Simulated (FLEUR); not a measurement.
# BiO (R3m) in FLEUR: notebook, part 2 of 2

FLEUR MaX-R8.1 (later development tree). Earlier steps stand in the parts before.

## (3) Equation of state, r2SCAN, 20.33 Å³/atom (volume scaled by 0.94)

Changes to inp.xml since step 2:

```diff
@@ -6,3 +6,3 @@
    <calculationSetup>
-      <cutoffs Kmax="4.34" Gmax="13.4" GmaxXC="13.4" numbands="0"/>
+      <cutoffs Kmax="4.47" Gmax="13.9" GmaxXC="13.9" numbands="0"/>
       <scfLoop itmax="80" minDistance="0.0001" maxIterBroyd="30" imix="Anderson" alpha="0.05" precondParam="0.0" spinf="2.0" sdNocoIR="T"/>
@@ -27,3 +27,3 @@
       <xi:include xmlns:xi="http://www.w3.org/2001/XInclude" href="sym.xml"> </xi:include>
-      <bulkLattice scale="1.0">
+      <bulkLattice scale="0.9795861087">
          <bravaisMatrix>
@@ -37,3 +37,3 @@
       <species name="Bismuth (Bi)" element="Bi" atomicNumber="83">
-         <mtSphere radius="2.55" gridPoints="843" logIncrement="0.016"/>
+         <mtSphere radius="2.48" gridPoints="843" logIncrement="0.016"/>
          <atomicCutoffs lmax="10" lnonsphr="10"/>
@@ -53,3 +53,3 @@
       <species name="Oxygen (O)" element="O" atomicNumber="8">
-         <mtSphere radius="1.66" gridPoints="549" logIncrement="0.019"/>
+         <mtSphere radius="1.61" gridPoints="549" logIncrement="0.019"/>
          <atomicCutoffs lmax="8" lnonsphr="8"/>
```

Potentials or basis: all-electron, FLAPW.

Command:

```sh
$ inpgen -f crystal.txt -profile fastHighL
$ # inp.xml edited to the form shown
$ fleur_MPI
```

Run time: 3.4 min. Hardware: 1 thread of Arm Neoverse V1, shared host; peak memory 0.13 GiB.

It converged, with:

```yaml
Free_energy: -589238.5988 eV
Band_gap_on_the_k_mesh: none (metal or under the smearing width)
Valence_electrons_inside_the_program's_atomic_spheres: Bi 18.22; O 5.12 (radii Bi 2.48, O 1.61 bohr)
```

Caveat: the meta-GGA is that of a development version, with a GGA for the radial functions and cores and without core tails; spin-orbit coupling is left out, which moves the levels of the heavy elements; an odd number of electrons without spin polarisation forces a metal; a magnetic or distorted state may lie lower.

## (4) Equation of state, r2SCAN, 20.76 Å³/atom (volume scaled by 0.96)

Changes to inp.xml since step 3:

```diff
@@ -27,3 +27,3 @@
       <xi:include xmlns:xi="http://www.w3.org/2001/XInclude" href="sym.xml"> </xi:include>
-      <bulkLattice scale="0.9795861087">
+      <bulkLattice scale="0.9864848297">
          <bravaisMatrix>
```

Command:

```sh
$ inpgen -f crystal.txt -profile fastHighL
$ # inp.xml edited to the form shown
$ fleur_MPI -warn_only
```

It took 2.1 min on 1 thread of Arm Neoverse V1, shared host; peak memory 0.11 GiB.

The run converged. Its results:

| Item | Value |
| --- | --- |
| Free energy | -589238.6132 eV |
| Band gap on the k mesh | none (metal or under the smearing width) |
| Valence electrons inside the program's atomic spheres | Bi 18.21; O 5.11 (radii Bi 2.48, O 1.61 bohr) |

Caveat: the meta-GGA is that of a development version, with a GGA for the radial functions and cores and without core tails; spin-orbit coupling is left out, which moves the levels of the heavy elements; an odd number of electrons without spin polarisation forces a metal; a magnetic or distorted state may lie lower.

## (5) Equation of state, r2SCAN, 21.63 Å³/atom

Changes to inp.xml since step 4:

```diff
@@ -27,3 +27,3 @@
       <xi:include xmlns:xi="http://www.w3.org/2001/XInclude" href="sym.xml"> </xi:include>
-      <bulkLattice scale="0.9864848297">
+      <bulkLattice scale="1.0000000000">
          <bravaisMatrix>
```

Command:

```sh
$ inpgen -f crystal.txt -profile fastHighL
$ # inp.xml edited to the form shown
$ fleur_MPI
```

Wall time 4.1 min (1 thread of Arm Neoverse V1, shared host); peak memory 0.13 GiB.

The run converged. Its results:

```
Free energy                                           : -589238.6098 eV
Band gap on the k mesh                                : none (metal or under the smearing width)
Valence electrons inside the program's atomic spheres : Bi 18.19; O 5.09 (radii Bi 2.48, O 1.61 bohr)
```

Caveat: the meta-GGA is that of a development version, with a GGA for the radial functions and cores and without core tails; spin-orbit coupling is left out, which moves the levels of the heavy elements; an odd number of electrons without spin polarisation forces a metal; a magnetic or distorted state may lie lower.

## (6) Equation of state, r2SCAN, 22.50 Å³/atom (volume scaled by 1.04)

Changes to inp.xml since step 5:

```diff
@@ -27,3 +27,3 @@
       <xi:include xmlns:xi="http://www.w3.org/2001/XInclude" href="sym.xml"> </xi:include>
-      <bulkLattice scale="1.0000000000">
+      <bulkLattice scale="1.0131594038">
          <bravaisMatrix>
```

Potentials or basis: all-electron, FLAPW.

Command:

```sh
$ inpgen -f crystal.txt -profile fastHighL
$ # inp.xml edited to the form shown
$ fleur_MPI
```

It took 4.5 min on 1 thread of Arm Neoverse V1, shared host; peak memory 0.13 GiB.

The run converged. Its results:

```
Free energy                                           : -589238.5735 eV
Band gap on the k mesh                                : none (metal or under the smearing width)
Valence electrons inside the program's atomic spheres : Bi 18.16; O 5.07 (radii Bi 2.48, O 1.61 bohr)
```

Caveat: the meta-GGA is that of a development version, with a GGA for the radial functions and cores and without core tails; spin-orbit coupling is left out, which moves the levels of the heavy elements; an odd number of electrons without spin polarisation forces a metal; a magnetic or distorted state may lie lower.

## (7) Equation of state, r2SCAN, 22.93 Å³/atom (volume scaled by 1.06)

Changes to inp.xml since step 6:

```diff
@@ -27,3 +27,3 @@
       <xi:include xmlns:xi="http://www.w3.org/2001/XInclude" href="sym.xml"> </xi:include>
-      <bulkLattice scale="1.0131594038">
+      <bulkLattice scale="1.0196128224">
          <bravaisMatrix>
```

Command:

```sh
$ inpgen -f crystal.txt -profile fastHighL
$ # inp.xml edited to the form shown
$ fleur_MPI
```

Wall time 5.1 min (1 thread of Arm Neoverse V1, shared host); peak memory 0.14 GiB.

It converged, with:

```yaml
Free_energy: -589238.5440 eV
Band_gap_on_the_k_mesh: none (metal or under the smearing width)
Valence_electrons_inside_the_program's_atomic_spheres: Bi 18.15; O 5.06 (radii Bi 2.48, O 1.61 bohr)
```

Caveat: the meta-GGA is that of a development version, with a GGA for the radial functions and cores and without core tails; spin-orbit coupling is left out, which moves the levels of the heavy elements; an odd number of electrons without spin polarisation forces a metal; a magnetic or distorted state may lie lower.

## (8) Equation of state, r2SCAN

This step only gathers the single runs of the series.

Results:

```
Equilibrium volume                        : 21.12 Å³/atom
Bulk modulus at fixed shape and positions : 88 GPa
```

Energy against volume, from the lowest point:
```csv
volume (Å³/atom),energy (meV/atom)
20.332,7.18
20.765,0.00
21.630,1.71
22.495,19.87
22.928,34.58
```

Caveat: the meta-GGA is that of a development version, with a GGA for the radial functions and cores and without core tails; the cell was scaled at fixed shape and fractional positions, which overstates the stiffness of a crystal with free parameters, most of all of layers and chains; spin-orbit coupling is left out, which moves the levels of the heavy elements.
